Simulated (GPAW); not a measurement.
# InPt3 (Yixunite): equation of state with PBEsol

InPt3 (Yixunite):

```
CELL_PARAMETERS angstrom
3.98800 0.00000 0.00000
0.00000 3.98800 0.00000
0.00000 0.00000 3.98800
ATOMIC_POSITIONS crystal
Pt 0.50000 0.00000 0.50000
Pt 0.00000 0.50000 0.50000
Pt 0.50000 0.50000 0.00000
In 0.00000 0.00000 0.00000
```

```
Program             : GPAW 26.7.0
Task                : equation of state
Functional          : PBEsol
Potentials or basis : PAW data sets generated in the run's folder for this functional
Cutoff              : 600 eV
Basis               : pw
k mesh              : 7 × 7 × 7
Occupations         : fermi-dirac, width 0.05 eV
Spin                : no spin polarisation
Maxiter             : 150
Eos scales          : [0.94, 0.96, 0.98, 1.0, 1.02, 1.04, 1.06]
```

The equilibrium volume is 15.90 Å³/atom. The bulk modulus is 226 GPa and the pressure derivative of the bulk modulus is 5.3.

Energy against volume, from the lowest point:
| volume (Å³/atom) | energy (meV/atom) |
| --- | --- |
| 14.905 | 50.29 |
| 15.222 | 22.30 |
| 15.539 | 5.98 |
| 15.856 | 0.00 |
| 16.174 | 3.12 |
| 16.491 | 14.26 |
| 16.808 | 32.46 |

It took 4.9 min on 1 thread of Arm Neoverse V2, on a shared host, peak memory 0.36 GiB.

Spin-orbit coupling is left out, which matters for the levels of Pt.
